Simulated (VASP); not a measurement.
The system is Ba2NF.

```
Ba F N
1.0
     4.10820    0.00000    0.00000
     0.00000    4.10820    0.00000
     0.00000    0.00000    5.59876
Ba F N
2 1 1
Direct
  0.50000 0.50000 0.50000
  0.00000 0.00000 0.00000
  0.50000 0.50000 0.00000
  0.00000 0.00000 0.50000
```

The cell comes from a database or a generator and needn't be the stable form of this composition.

Base run:

```yaml
Program: VASP 6.6.1
Functional: HSE(alpha, omega)
Potentials_or_basis: VASP PAW PBE potentials, release 64 (Ba_sv, F, N)
Cutoff: 520 eV
k_mesh: 4 × 4 × 3
Occupations: fermi-dirac, width 0.05 eV
Spin: no spin polarisation
```

Its results: band gap on the k mesh 0.15 eV, indirect (least direct gap 0.18 eV); pressure -0.7 GPa.

Question: After a change of settings the same cell gave: band gap on the k mesh 0.32 eV, indirect (least direct gap 0.34 eV); pressure -0.9 GPa. Which change was it?
A. share of exact exchange from 0.25 to 0.2
B. share of exact exchange from 0.25 to 0.1
C. share of exact exchange from 0.25 to 0.15
D. share of exact exchange from 0.25 to 0.3

Answer: D.

Caveats: the PAW data sets were made with another functional, which shifts forces and pressure a little; spin-orbit coupling is left out, which moves the levels of the heavy elements; an odd mesh through Γ misses points on the zone boundary, where band edges often lie.

Timing: 5 timed runs behind this (HSE(alpha single point; inputs of 4 atoms) took 13 to 15 min of wall time each (median 13 min), on one MPI rank of Intel Xeon Platinum 8488C (Sapphire Rapids). Launch command: `mpirun -np 1 vasp_std > vasp.out`. The hosts were shared, so the times are rough.
